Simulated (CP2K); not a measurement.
Crystal: Bi2O3.

```
Bi O
1.0
     3.85352    0.00000    0.00000
    -1.92676    3.33725    0.00000
     0.00000    0.00000    5.92726
Bi O
2 3
Direct
  0.33333 0.66667 0.24352
  0.66667 0.33333 0.75648
  0.00000 0.00000 0.00000
  0.33333 0.66667 0.63152
  0.66667 0.33333 0.36848
```

Measurements of this composition are mostly on another form, of space group No. 14.

Base run:

| Property | Result |
| --- | --- |
| Program | CP2K 2026.2 |
| Functional | PBE |
| Potentials or basis | POTENTIAL_UZH Bi GTH-PBE-q5, O GTH-PBE-q6; TZVP-MOLOPT-PBE-GTH basis |
| Density cutoff | 9524 eV |
| k mesh | 8 × 8 × 5 |
| Occupations | fermi-dirac, width 0.05 eV |
| Spin | no spin polarisation |

Its results: band gap on the k mesh 1.23 eV, indirect (least direct gap 1.68 eV); pressure 7.3 GPa; largest force 0.536 eV/Å.

The run is repeated on the same cell with these changes: potentials or basis from POTENTIAL_UZH Bi GTH-PBE-q5, O GTH-PBE-q6; TZVP-MOLOPT-PBE-GTH basis to POTENTIAL_UZH Bi GTH-PBE-q5, O GTH-PBE-q6; ccGRB-D basis; basis sets from Bi TZVP-MOLOPT-PBE-GTH-q5, O TZVP-MOLOPT-PBE-GTH-q6 to Bi ccGRB-D-q5, O ccGRB-D-q6. What comes out?

Band gap on the k mesh 1.35 eV, indirect (least direct gap 1.73 eV); pressure 10.4 GPa; largest force 0.842 eV/Å.

Caveats: spin-orbit coupling is left out, which as a rule narrows the gap of such compounds by several tenths of an eV; an odd mesh through Γ misses points on the zone boundary, where band edges often lie; the basis of atomic orbitals isn't converged, which shifts pressures, moduli and gaps.

Time and hardware: of two timed runs behind this (PBE single point; inputs of 5 atoms), the shorter took 34 s of wall time and the longer 53 s, on one thread of Arm Neoverse V2. Launch command: `OMP_NUM_THREADS=1 cp2k.psmp -i bi2o3_scf.inp -o bi2o3_scf.out`. The hosts were shared with other jobs, which can slow a run.
